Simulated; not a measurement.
TiSi under pressure: fit and missing row

TiSi, Cmmm, a = 3.626 Å, b = 4.168 Å, c = 3.808 Å. The structure is a COD entry; whether it is the stable form wasn't checked. The program: r2SCAN, PAW, 500 eV, Γ-centred 10×6×10 mesh on 8 atoms, Gaussian smearing 0.10 eV; no spin polarisation. Cell and atoms are relaxed at each pressure, and no other structure is tried, so the rows at high pressure may lie past a change of phase.

```
V (Å³/atom) P (GPa)
          ?    20.00
     13.473    10.00
     13.884     5.00
     14.170     2.01
     14.388     0.02
     14.632    -2.02
```

Question: Take V0 = 14.388 Å³/atom, count pressures from its P0 = 0.02 GPa, fit the third-order Birch–Murnaghan form to the other rows, and predict the missing volume.

Answer: With the Eulerian strain f = ½[(V0/V)^(2/3) − 1] and y = (P − P0)/[3f(1 + 2f)^(5/2)], the form is the line y = B0 + 1.5 B0 (B0′ − 4) f. Rows (f, y): 0.02239, 133.2; 0.01203, 130.0; 0.00512, 126.3; -0.00557, 125.5. Means f = 0.008493, y = 128.75; Σ(Δf)² = 0.0004148, ΣΔfΔy = 0.1202; the slope is their ratio. y = 126.3 + 289.9 f GPa, so B0 = 126.3 GPa and B0′ = 4 + 2 × (289.9)/(3 × 126.3) = 5.53. P = 20.00 GPa is met at f = 0.03988 (y = 137.86), so V = V0 (1 + 2f)^(−3/2) = 12.824 Å³/atom. The run gave 12.805 Å³/atom, so the fit is 0.019 Å³/atom too high, 1 % of the span of the series, against an rms of 0.002 Å³/atom on the fitted rows. The row lies outside the fitted range. A fourth-order term fitted to the same rows gives P = 21.26 GPa at this row's volume (the line 20.33, the run 20.00), no gain. With a term in f² added B0′ becomes 4.92, so this figure hangs on the form.

Cost: 5 of the runs behind this (inputs of 8 atoms) needed 2.3 to 3.7 min of wall time each (median 2.6 min), on 2 threads of virtual AMD Turin (Zen 5). Launch command: `dft run input.yaml --threads 2 --pin off --max-ram 5120MiB --backend cpu --events-out ev --progress --plain --runs-dir out`. The hosts were shared with other jobs. The program was a development build.
